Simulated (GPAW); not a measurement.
Runs of GPAW 26.7.0 on SnAu (Yuanjiangite). Symmetry: P6_3/mmc, No. 194, hexagonal system. The conventional cell has a = 4.314 Å, b = 4.314 Å, c = 5.512 Å, α = 90.00°, β = 90.00°, γ = 120.00°. Au (site symmetry -3m) is surrounded by 2 Au at 2.76 Å and 6 Sn at 2.85 Å. Sn (site symmetry -6m2) has 6 Au at 2.85 Å as nearest neighbours. 

| task | level | potentials or basis | cell | k mesh | optimizer | fmax | max steps | convergence | band path | mesh quality | gap on the mesh (eV) | pressure (GPa) | V0 of scaled cells (Å³/atom) | relaxed volume (Å³/atom) | B0 (GPa) |
| --- | --- | --- | --- | --- | --- | --- | --- | --- | --- | --- | --- | --- | --- | --- | --- |
| relaxation of cell and atoms | PBEsol | PAW data sets generated in the run's folder for this functional, pw | relaxed | 5 × 5 × 3 | BFGS | 0.02 eV/Å | 60 | density=1e-05 forces=0.0001 | - | coarse | none | 0.0 | - | (b) | - |
| relaxation of cell and atoms | PBEsol+D3(BJ) | PAW data sets generated in the run's folder for this functional, pw | relaxed | 5 × 5 × 3 | BFGS | 0.02 eV/Å | 60 | density=1e-05 forces=0.0001 | - | coarse | none | -0.1 | - | 21.87 | - |
| relaxation of cell and atoms | PBEsol+D3 | PAW data sets generated in the run's folder for this functional, pw | relaxed | 5 × 5 × 3 | BFGS | 0.02 eV/Å | 60 | density=1e-05 forces=0.0001 | - | coarse | none | 0.0 | - | 21.98 | - |
| equation of state | LDA | PAW data sets generated in the run's folder for this functional, pw | as given | 5 × 5 × 3 | - | - | - | - | - | coarse | - | - | 22.07 | - | 102 |
| equation of state | LDA | the program's PAW data sets (release 1.2.1) made for this functional, pw | as given | 6 × 6 × 4 | - | - | - | - | - | not flagged | - | - | (a) | - | 98 |
| single point | PBEsol | PAW data sets generated in the run's folder for this functional, pw | as given | 7 × 7 × 5 | - | - | - | - | - | not flagged | none | 1.7 | - | - | - |
| band structure | LDA | the program's PAW data sets (release 1.2.1) made for this functional, pw | as given | 6 × 6 × 4 | - | - | - | - | GMKGALHA,LM,KH | not flagged | - | -0.8 | - | - | - |
| band structure | PBEsol | PAW data sets generated in the run's folder for this functional, pw | as given | 6 × 6 × 4 | - | - | - | - | GMKGALHA,LM,KH | not flagged | - | 1.7 | - | - | - |
| relaxation of cell and atoms | r2SCAN+D4 | GPAW PAW data sets (gpaw-data 1.2.1), pw | relaxed | 5 × 5 × 3 | FIRE | 0.05 eV/Å | 100 | - | - | coarse | none | -0.2 | - | 22.98 | - |
| relaxation of cell and atoms | PBEsol+D3(BJ)+ATM | PAW data sets generated in the run's folder for this functional, pw | relaxed | 5 × 5 × 3 | BFGS | 0.02 eV/Å | 60 | density=1e-05 forces=0.0001 | - | coarse | none | 0.0 | - | 21.99 | - |
| relaxation of cell and atoms | PBEsol+D4 | PAW data sets generated in the run's folder for this functional, pw | relaxed | 5 × 5 × 3 | BFGS | 0.02 eV/Å | 60 | density=1e-05 forces=0.0001 | - | coarse | none | -0.1 | - | 22.21 | - |

Alike in all rows: no spin polarisation; cutoff (eV) 600; smearing fermi-dirac 0.05 eV.

Fill in the values left out.

(a) 22.03; (b) 22.64.

Caveats: some runs use coarse meshes; the real-space grid changes only in steps as the cell moves (some runs); pairwise dispersion overbinds metals, which lowers pressure and volume (some runs); the cell was scaled at fixed shape and fractional positions, which overstates the stiffness of a crystal with free parameters, most of all of layers and chains (some runs); the PAW data sets were made with another functional, which shifts forces and pressure a little (some runs).

A k mesh can miss the band edges, and the runs leave out spin-orbit coupling on Au, Sn.

A gap of «none» marks a metal or a gap under the smearing width.

Not every run made on this cell is shown here.

Time and hardware: 11 timed runs behind this (inputs of 4 atoms) needed 31 s to 17 min of wall time each (median 2.3 min), on one thread of various AMD EPYC and Arm Neoverse processors. Among them: PBEsol single point, 31 s; PBEsol band structure, 96 s; PBEsol cell relaxation, 1.7 min; PBEsol+D3 cell relaxation, 2.3 min; LDA band structure, 3.5 min; r2SCAN+D4 cell relaxation, 17 min. The times give a sense of scale, and aren't a controlled comparison. The hosts were shared, so the times are rough.
